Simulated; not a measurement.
# AlN: the effect of functional

The system is AlN.

```
Al N
1.0
     0.00000    2.00702    2.00702
     2.00702    0.00000    2.00702
     2.00702    2.00702    0.00000
Al N
1 1
Direct
  0.50000 0.50000 0.50000
  0.00000 0.00000 0.00000
```

Measurements of this composition are mostly on another form, of space group No. 186.

The cell isn't the ideal one: volume scaled by 0.96.

Alike in all runs:

* Program: an electronic-structure code
* Task: single point
* Potentials or basis: all-electron LAPW, scalar-relativistic
* Cutoff: 332 eV (chosen from the basis error)
* Basis error allowed: 0.001 eV/atom
* k mesh: 11 × 11 × 11
* Occupations: fermi-dirac, width 0.05 eV
* Spin: no spin polarisation

| functional | gap on the mesh (eV) | pressure (GPa) |
| --- | --- | --- |
| LDA | 4.80 | -0.6 |
| PBEsol | ? | ? |
| r2SCAN | 5.84 | 5.2 |

Task: What does the run with functional PBEsol give?

Result: gap on the mesh 4.89 eV; pressure 6.4 GPa.

Caveats: an odd mesh through Γ misses points on the zone boundary, where band edges often lie.

Runs at the PBE level aren't shown here.

Wall time of the runs with 2 atoms in the input: PBEsol single point, 3 s; LDA single point, 3.2 s; r2SCAN single point, 3.8 s. They ran on one thread of Intel Xeon 6975P-C (Granite Rapids). The times give a sense of scale, and aren't a controlled comparison. The hosts were shared with other jobs. The program was a development build.
